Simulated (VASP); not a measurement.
Write the native input for VASP 6.6.1 that does the following.

```yaml
Task: single point
Functional: PBE
Potentials_or_basis: VASP PAW PBE potentials, release 64 (Sn_d, Mn_pv)
Cutoff: 520 eV
k_mesh: 6 × 6 × 6
Occupations: gaussian, width 0.013 eV
Spin: collinear spin, ferromagnetic start
Starting_moments: "[0.0, 0.0, 0.0, 0.0, 4.0, 4.0] μB"
Further_INCAR_settings: ALGO = Fast; EDIFF = 1e-07
```

The structure of MnSn2 lies in POSCAR:

```
MnSn2
1.0
   -3.3295000000      3.3295000000      2.7235000000
    3.3295000000     -3.3295000000      2.7235000000
    3.3295000000      3.3295000000     -2.7235000000
Sn Mn
4 2
Direct
    0.8377000000      0.6623000000      0.5000000000
    0.3377000000      0.8377000000      0.1754000000
    0.1623000000      0.3377000000      0.5000000000
    0.6623000000      0.1623000000      0.8246000000
    0.7500000000      0.7500000000      0.0000000000
    0.2500000000      0.2500000000      0.0000000000
```

One way to write it, as run:

INCAR

```
SYSTEM = MnSn2
ALGO = Fast ; EDIFF = 1E-7
ENCUT = 520 ; GGA = PE
ISIF = 2 ; ISMEAR = 0
ISPIN = 2 ; LASPH = .True.
LCHARG = .False. ; LMAXMIX = 4
LORBIT = 11 ; LREAL = .False.
LWAVE = .False. ; MAGMOM = 0 0 0 0 4 4
NELM = 150 ; PREC = Accurate
SIGMA = 0.013000000000000001
```

KPOINTS

```
k-points
0
Gamma
  6 6 6
  0 0 0
```

Potentials or basis: VASP PAW PBE potentials, release 64 (Sn_d, Mn_pv).

Command:

```console
$ cat potpaw_PBE.64/Sn_d/POTCAR potpaw_PBE.64/Mn_pv/POTCAR > POTCAR
$ mpirun -np 1 vasp_std > vasp.out
```

It gave:

| Property | Result |
| --- | --- |
| Pressure | -0.9 GPa |
| Largest force | 0.175 eV/Å |
| Band gap on the k mesh | none (metal or under the smearing width) |
| Net moment | 4.55 μB per cell |
| Site moments | Sn -0.11; Mn +2.53 μB |
| Valence electrons inside the program's atomic spheres | Sn 12.28; Mn 11.63 |

It took 11 min on 1 thread of Intel(R) Xeon(R) Platinum 8375C CPU @ 2.90GHz (Ice Lake) (shared host), peak memory 0.45 GiB.
